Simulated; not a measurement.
# Ti3Sn (Pm-3m): reference runs

How does Ti3Sn come out in PBEsol? The cell is run as given and disturbed.

Program: an electronic-structure code. These are calculated values, not measurements. Logs are shortened: lines on timing, memory, paths and dates and some standing lists are left out, and cuts for length are marked.

### 1 The structure

Symmetry: Pm-3m, No. 221, cubic system. The conventional cell has a = 4.157 Å, b = 4.157 Å, c = 4.157 Å, α = 90.00°, β = 90.00°, γ = 90.00°. Sn (site symmetry m-3m) is surrounded by 12 Ti at 2.94 Å. Ti (site symmetry 4/mmm) is surrounded by 4 Sn at 2.94 Å and 8 Ti at 2.94 Å.

Measurements of this composition are mostly on another form, of space group No. 194.

### 2 Single point, PBEsol

The input, input.yaml:

```yaml
crystal:
  lattice:
    - [4.15692889, 0.0, 0.0]
    - [0.0, 4.15692889, 0.0]
    - [0.0, 0.0, 4.15692889]
  atoms:
    - { symbol: Sn, position: [0.0, 0.0, 0.0] }
    - { symbol: Ti, position: [0.0, 0.5, 0.5] }
    - { symbol: Ti, position: [0.5, 0.0, 0.5] }
    - { symbol: Ti, position: [0.5, 0.5, 0.0] }
hamiltonian:
  xc: pbesol
  pseudopotentials: { kind: paw }
kpoints:
  mp_grid: { grid: [7, 7, 7] }
scf:
  occupations: { method: fermi_dirac, width: 0.05 }
output:
  forces: true
  stress: true
  eigenvalues: true
```

Potentials or basis: built-in PAW.

Launch:

```bash
$ dft run input.yaml --threads 2 --pin off --max-ram 5632MiB --backend cpu --events-out ev --progress --plain --runs-dir out
```

Output:

```text
Warning: RAYON_NUM_THREADS=2 ignored (pool sized by the plan → 2); use --threads N
Engine: dft, aarch64-unknown-linux-gnu
Pseudopotentials: kind: paw
Pseudopotential: Sn, paw, valence charge 14, recommended cutoff 420 eV (normal), Sn.paw
Pseudopotential: Ti, paw, valence charge 12, recommended cutoff 420 eV (normal), Ti.paw
Functional definition: PBEsol
  exchange = pbesol_x
  correlation = pbesol_c
Crystal: 4 atoms, lattice volume = 71.832 Å³
Basis set: ecut = 420 eV, 1365 PW (Γ), exchange–correlation on 60×60×60 points (8 copies of the dense FFT grid, shifted against one another)
Bands: 30, of which v1, the nominal top of the filled ones, is band 25 counted from 1 (24 counted from 0)
Symmetry: 48 space group operations
Space group: Pm-3m (ITA 221), of the structure as read, at distance tolerance 4.2e-5 Å
k-points: 20 of 343
Non-local potential: Sn, projectors of the file, l = 0: 2, l = 1: 2, l = 2: 2, l = 3: 2
Non-local potential: Ti, projectors of the file, l = 0: 3, l = 1: 2, l = 2: 3, l = 3: 1
PAW form: soft (Blöchl's): semilocal exchange-correlation on the pseudo side does not see the compensation charge
PAW frozen core: Sn, regenerated for the run's functional, and the local potential with it (the file was generated under x = pbe(κ = 0.804, μ = 0.2195149727645171), c = pbe(β = 0.06672455060314922))
PAW frozen core: Ti, regenerated for the run's functional, and the local potential with it (the file was generated under x = pbe(κ = 0.804, μ = 0.2195149727645171), c = pbe(β = 0.06672455060314922))
PAW one-centre angular grid: Sn, 590 points (default); XC on 64 Gauss nodes
PAW one-centre angular grid: Ti, 590 points (default); XC on 64 Gauss nodes
Initial density: superposition of atomic densities (neutral atoms: chi_scale 0, normalization atom), corrected by the library's trained network
Initial wavefunctions: pseudopotential atomic-orbital guess
Functional: x = pbesol(κ = 0.804, μ = 0.12345679012345678), c = pbesol(β = 0.046)
SCF iter   1: F=—  HF=-13372.741144 eV  |F-HF|=—  |Δ(HF+E_count)|=         —  Δρ=9.64e-3  dr2=7.25e-2  ethr=1.77e-3  ⟨swp⟩=5.5  Hψ=2589  notcnv=0
preconditioner: auto → Kerker (q_TF=auto, 2.568 Å⁻¹)  [metal: Δε(μ)=0.089 eV  Ē_g=10.838 eV  σ=0.050 eV  W_gap=0.36  n_scr=18 (ndim 8)  ℏωp=22.3 eV  f_vac=0.000  D(μ)=4.72/eV (n_scr^D=56)]
SCF iter   2: F=—  HF=-13372.723958 eV  |F-HF|=—  |Δ(HF+E_count)|=   1.72e-2  Δρ=3.39e-3  dr2=1.06e-2  ethr=1.45e-4  ⟨swp⟩=2.0  Hψ=949  notcnv=0
SCF iter   3: F=—  HF=-13372.721388 eV  |F-HF|=—  |Δ(HF+E_count)|=   2.57e-3  Δρ=7.11e-4  dr2=5.51e-4  ethr=2.11e-5  ⟨swp⟩=2.0  Hψ=822  notcnv=0
SCF iter   4: F=—  HF=-13372.721282 eV  |F-HF|=—  |Δ(HF+E_count)|=   1.06e-4  Δρ=1.40e-4  dr2=2.50e-5  ethr=1.10e-6  ⟨swp⟩=2.0  Hψ=770  notcnv=0
SCF iter   5: F=—  HF=-13372.721117 eV  |F-HF|=—  |Δ(HF+E_count)|=   1.66e-4  Δρ=2.13e-5  dr2=6.06e-7  ethr=5.01e-8  ⟨swp⟩=2.0  Hψ=765  notcnv=0
SCF iter   6: F=-13372.721117 eV  HF=-13372.721117 eV  |F-HF|=2.20e-8  |Δ(HF+E_count)|=   3.82e-8  Δρ=6.66e-6  dr2=2.32e-8  ethr=2.00e-10  ⟨swp⟩=7.0  Hψ=2457  notcnv=0
SCF 1 converged in 6 iterations: F = -13372.721117 eV  dr2 = 2.32e-8
SCF converged after 6 iterations
Free energy (F): -13372.721117 eV
Harris-Foulkes:  -13372.721117 eV  (|F-HF|=2.20e-8)
Internal energy: -13372.677624 eV  (E = F + TS)
E sigma→0 (E₀):  -13372.699370 eV
Entropy (-TS):   -0.043493 eV (-10.873 meV/atom)
Fermi energy:    13.933644 eV
--- Per-component energies (eV) ---
  E_band       = -485.263381
  E_kinetic    = 1007.312427
  E_local      = -3041.078717  (includes V_loc(G=0)·N_el)
  E_nonlocal   = -0.141992
  E_hartree    = 1441.914743
  E_xc         = -670.040233
  E_vxc        = -462.742782  (∫ρ·V_xc dr)
  E_paw        = -7136.503044  (= ΣΔE_a)
  E_vpaw       = -872.451485  (= ΣTr[D̂ρ^β])
  E_aug_tail   = 0.000343  (compensation charges beyond the density's cutoff)
  E_ewald      = -4974.844144
  E_core_change = 0.702993  (= ΣΔE_core)
  E_smearing   = -0.043493  (= −TS)
  E_closure    = 0.000000  (closes the sum)
  Σ components = -13372.721117   (vs F -13372.721117, Δ=0.00e0)
--- Forces (eV/Å), atoms counted from 1 ---
  atom   1  Sn    -0.00000000     0.00000000     0.00000000
  atom   2  Ti     0.00000000    -0.00000000    -0.00000000
  atom   3  Ti     0.00000000    -0.00000000    -0.00000000
  atom   4  Ti     0.00000000     0.00000000    -0.00000000
  max |Σ_I F_I| component: 7.77e-29 eV/Å
--- Stress (GPa, compression-positive) ---
       -3.671333      -0.000000      -0.000000
        0.000000      -3.671333       0.000000
        0.000000       0.000000      -3.671333
  P = ⅓ Tr σ = -3.6713 GPa (-36.713 kbar)
--- Band table (eV; the first three rows and the last of 20) ---
  k-point 0: bands = ["-42.6308", "-42.5212", "-42.5212", "-19.1625", "-19.1625", "-19.1625", "-18.9813", "-18.9813", "-18.9813", "-18.6657", "-18.6657", "-18.6657", "-6.9902", "-6.9902", "-6.9884", "-6.9884", "-6.9884", "4.3171", "10.9192", "12.1367", "12.1367", "12.8140", "12.8140", "12.8140", "13.5281", "13.5281", "13.5281", "15.4406", "15.4406", "15.4406"]
  k-point 1: bands = ["-42.6259", "-42.5259", "-42.5211", "-19.1518", "-19.1518", "-19.1487", "-18.9853", "-18.9853", "-18.9832", "-18.6843", "-18.6731", "-18.6731", "-6.9883", "-6.9882", "-6.9865", "-6.9865", "-6.9851", "4.4879", "10.8597", "11.5729", "12.3073", "12.5533", "12.5533", "12.8780", "13.6778", "13.6778", "13.7746", "15.3287", "15.7062", "15.7062"]
  k-point 2: bands = ["-42.6129", "-42.5389", "-42.5210", "-19.1238", "-19.1238", "-19.1129", "-18.9979", "-18.9979", "-18.9876", "-18.7307", "-18.6903", "-18.6903", "-6.9877", "-6.9840", "-6.9822", "-6.9822", "-6.9736", "4.9539", "9.8031", "11.6462", "12.1557", "12.1557", "12.7689", "13.0444", "13.9540", "13.9540", "14.1408", "15.0572", "15.8822", "15.8822"]
  k-point 19: bands = ["-42.5605", "-42.5551", "-42.5551", "-19.2033", "-19.1989", "-19.1989", "-19.1162", "-18.8532", "-18.8532", "-18.8499", "-18.6088", "-18.6088", "-6.9952", "-6.9952", "-6.9950", "-6.9523", "-6.9523", "6.3197", "10.7751", "11.2046", "11.2046", "12.2682", "12.2682", "12.4493", "14.2642", "14.3775", "14.3775", "14.5200", "15.5640", "15.5640"]
```

It took 1.5 s on 2 threads of Arm Neoverse V1, shared host; peak memory 0.36 GiB.

What came out:

```
Free energy            : -13372.7211 eV
Pressure               : -3.7 GPa
Band gap on the k mesh : none (metal or under the smearing width)
```

Levels at points of the mesh, in eV from the Fermi level:
```tsv
k point	band 21	band 22	band 23	band 24	band 25	band 26	band 27	band 28	band 29	band 30
(0.00, 0.00, 0.00)	-1.80	-1.12	-1.12	-1.12	-0.41	-0.41	-0.41	1.51	1.51	1.51
```

Caveat: the PAW data sets come from PBE, with cores solved anew for the run's functional, which leaves a small shift of forces and pressure.

### 3 Single point, PBEsol (atoms moved at random, drawn with an rms of 0.05 Å)

The input, input.yaml:

```yaml
crystal:
  lattice:
    - [4.15692889, 0.0, 0.0]
    - [0.0, 4.15692889, 0.0]
    - [0.0, 0.0, 4.15692889]
  atoms:
    - { symbol: Sn, position: [-0.002712, -0.001615, -0.012211] }
    - { symbol: Ti, position: [0.005248, 0.499181, 0.504693] }
    - { symbol: Ti, position: [0.50867, 0.001754, 0.496923] }
    - { symbol: Ti, position: [0.501183, 0.509412, -0.005841] }
hamiltonian:
  xc: pbesol
  pseudopotentials: { kind: paw }
kpoints:
  mp_grid: { grid: [7, 7, 7] }
scf:
  occupations: { method: fermi_dirac, width: 0.05 }
output:
  forces: true
  stress: true
  eigenvalues: true
```

Potentials or basis: built-in PAW.

Launch:

```bash
$ dft run input.yaml --threads 2 --pin off --max-ram 5632MiB --backend cpu --events-out ev --progress --plain --runs-dir out
```

Output:

```text
Warning: RAYON_NUM_THREADS=2 ignored (pool sized by the plan → 2); use --threads N
Engine: dft, aarch64-unknown-linux-gnu
Pseudopotentials: kind: paw
Pseudopotential: Sn, paw, valence charge 14, recommended cutoff 420 eV (normal), Sn.paw
Pseudopotential: Ti, paw, valence charge 12, recommended cutoff 420 eV (normal), Ti.paw
Functional definition: PBEsol
  exchange = pbesol_x
  correlation = pbesol_c
Crystal: 4 atoms, lattice volume = 71.832 Å³
Basis set: ecut = 420 eV, 1365 PW (Γ), exchange–correlation on 60×60×60 points (8 copies of the dense FFT grid, shifted against one another)
Bands: 30, of which v1, the nominal top of the filled ones, is band 25 counted from 1 (24 counted from 0)
Symmetry: 1 space group operations
Space group: P1 (ITA 1), of the structure as read, at distance tolerance 4.2e-5 Å
k-points: 172 of 343 (time reversal used)
Non-local potential: Sn, projectors of the file, l = 0: 2, l = 1: 2, l = 2: 2, l = 3: 2
Non-local potential: Ti, projectors of the file, l = 0: 3, l = 1: 2, l = 2: 3, l = 3: 1
PAW form: soft (Blöchl's): semilocal exchange-correlation on the pseudo side does not see the compensation charge
[... 27 lines left out ...]
  E_nonlocal   = -0.111907
  E_hartree    = 1443.519863
  E_xc         = -670.073988
  E_vxc        = -462.785591  (∫ρ·V_xc dr)
  E_paw        = -7136.514274  (= ΣΔE_a)
  E_vpaw       = -872.467228  (= ΣTr[D̂ρ^β])
  E_aug_tail   = 0.000346  (compensation charges beyond the density's cutoff)
  E_ewald      = -4973.213537
  E_core_change = 0.702993  (= ΣΔE_core)
  E_smearing   = -0.043285  (= −TS)
  E_closure    = 0.000000  (closes the sum)
  Σ components = -13372.692747   (vs F -13372.692747, Δ=0.00e0)
--- Forces (eV/Å), atoms counted from 1 ---
  atom   1  Sn     0.27731662     0.19869237     0.43274793
  atom   2  Ti    -0.04574692     0.10411511    -0.39014054
  atom   3  Ti    -0.26782573     0.00780448    -0.07594777
  atom   4  Ti     0.03624505    -0.31062292     0.03332056
  max |Σ_I F_I| component: 1.98e-5 eV/Å
--- Stress (GPa, compression-positive) ---
       -3.515943       0.022487       0.076547
        0.022487      -3.464695      -0.023548
        0.076547      -0.023548      -3.469842
  P = ⅓ Tr σ = -3.4835 GPa (-34.835 kbar)
--- Band table (eV; the first three rows and the last of 172) ---
  k-point 0: bands = ["-42.6296", "-42.5199", "-42.5191", "-19.1623", "-19.1618", "-19.1615", "-18.9803", "-18.9801", "-18.9794", "-18.6658", "-18.6651", "-18.6636", "-6.9927", "-6.9925", "-6.9908", "-6.9907", "-6.9903", "4.3166", "10.9185", "12.1186", "12.1310", "12.7959", "12.8069", "12.8135", "13.5386", "13.5432", "13.5515", "15.4397", "15.4408", "15.4451"]
  k-point 1: bands = ["-42.6247", "-42.5244", "-42.5194", "-19.1516", "-19.1511", "-19.1478", "-18.9873", "-18.9843", "-18.9782", "-18.6848", "-18.6718", "-18.6712", "-6.9907", "-6.9902", "-6.9889", "-6.9889", "-6.9874", "4.4871", "10.8570", "11.5647", "12.2922", "12.5492", "12.5609", "12.8770", "13.6699", "13.6859", "13.7954", "15.3274", "15.7059", "15.7080"]
  k-point 2: bands = ["-42.6117", "-42.5373", "-42.5192", "-19.1238", "-19.1234", "-19.1121", "-19.0011", "-18.9966", "-18.9808", "-18.7313", "-18.6888", "-18.6883", "-6.9897", "-6.9864", "-6.9847", "-6.9846", "-6.9760", "4.9525", "9.8011", "11.6438", "12.1436", "12.1553", "12.7773", "13.0410", "13.9482", "13.9604", "14.1479", "15.0528", "15.8762", "15.8815"]
  k-point 171: bands = ["-42.5893", "-42.5522", "-42.5262", "-19.1353", "-19.0997", "-19.0915", "-19.0316", "-18.9617", "-18.9279", "-18.8646", "-18.6938", "-18.6619", "-6.9876", "-6.9849", "-6.9839", "-6.9765", "-6.9627", "5.7106", "9.0712", "11.1853", "11.7176", "12.2523", "13.3099", "13.4482", "13.9386", "14.0334", "14.2954", "15.0817", "15.3359", "15.6152"]
```

It took 17 s on 2 threads of Arm Neoverse V1, shared host; peak memory 0.53 GiB.

What came out:

```yaml
Free_energy: -13372.6927 eV
Pressure: -3.5 GPa
Largest_force: 0.551 eV/Å
Band_gap_on_the_k_mesh: none (metal or under the smearing width)
```

Forces on the atoms (eV/Å):
```
Sn   0.277  0.199  0.433
Ti  -0.046  0.104 -0.390
Ti  -0.268  0.008 -0.076
Ti   0.036 -0.311  0.033
```

Stress tensor (GPa, compression positive):
```
-3.52  0.02  0.08
 0.02 -3.46 -0.02
 0.08 -0.02 -3.47
```

Caveat: the PAW data sets come from PBE, with cores solved anew for the run's functional, which leaves a small shift of forces and pressure.
